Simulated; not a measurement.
**Calculated quadrupolar parameters for Cs2LiIrC6N6**

The cell is a computed structure from the Materials Project (it need not be an observed phase), atoms as given.

Space group Fm-3m (No. 225); a = 10.8597 Å.

| site | Wyckoff | site symmetry | x | y | z |
| --- | --- | --- | --- | --- | --- |
| Cs | 8c | -43m | 0.7500 | 0.7500 | 0.7500 |
| Li | 4b | m-3m | 0.5000 | 0.5000 | 0.5000 |
| Ir | 4a | m-3m | 0.0000 | 0.0000 | 0.0000 |
| C | 24e | 4m.m | 0.1862 | 0.5000 | 0.5000 |
| N | 24e | 4m.m | 0.7057 | 0.5000 | 0.5000 |

One atom of each set is listed; the run and its k-mesh use a cell of 16 atoms with edges of 7.68, 7.68, 7.68 Å.

All values are calculated (DFT, PBE, plane waves and PAW, scalar-relativistic, 420 eV cutoff, Γ-centred 5×5×5 k-points, Fermi–Dirac smearing 0.05 eV), not measured.

C_Q = eQV_zz/h, which is 24.18 MHz for Q = 1 b and V_zz = 10²¹ V/m²; η = (V_xx − V_yy)/V_zz.

133Cs: I = 7/2, Q = -3.430 mb; 6Li: I = 1, Q = -0.8080 mb; ¹⁹³Ir: I = 3/2, Q = 751.0 mb; N-14: I = 1, Q = 20.44 mb. Quadrupole moments are those of Pyykkö's year-2017 table.

```csv
site,atoms,first shell,V_zz (10²¹ V/m²),η,C_Q (MHz)
Cs,2,"12 N at 3.87 Å, 12 C at 3.90 Å",0.00,–,0
Li,1,6 N at 2.23 Å,0.00,–,0
Ir,1,6 C at 2.02 Å,0.00,–,0
C,6,"1 N at 1.17 Å, 1 Ir at 2.02 Å, angle 180°",-4.77,0.00,–
N,6,"1 C at 1.17 Å, 1 Li at 2.23 Å, angle 180°; also 1 Ir at 3.20 Å",-7.43,0.00,-3.67
```

An axis of threefold or higher order runs through C and N, so V_zz lies along it and η is zero. Cs, Li and Ir sit on a cubic site, where every gradient vanishes.

C has no stable isotope with a ground-state quadrupole moment in the table, so no C_Q is given.

The largest force is 0.4 eV/Å, so the atoms aren't at the calculated equilibrium and relaxing them would move these values. Without spin–orbit coupling the gradients at and beside Ir can be off by some per cent, at some sites by more.

Hardware: 1 thread of Arm Neoverse V1 (aarch64; 28 cores open to the job, memory cap 2.5 GiB, no GPU), a shared host with a load of 0.9 a core. Wall time 30 s, CPU time 30 s, peak memory 0.71 GiB.
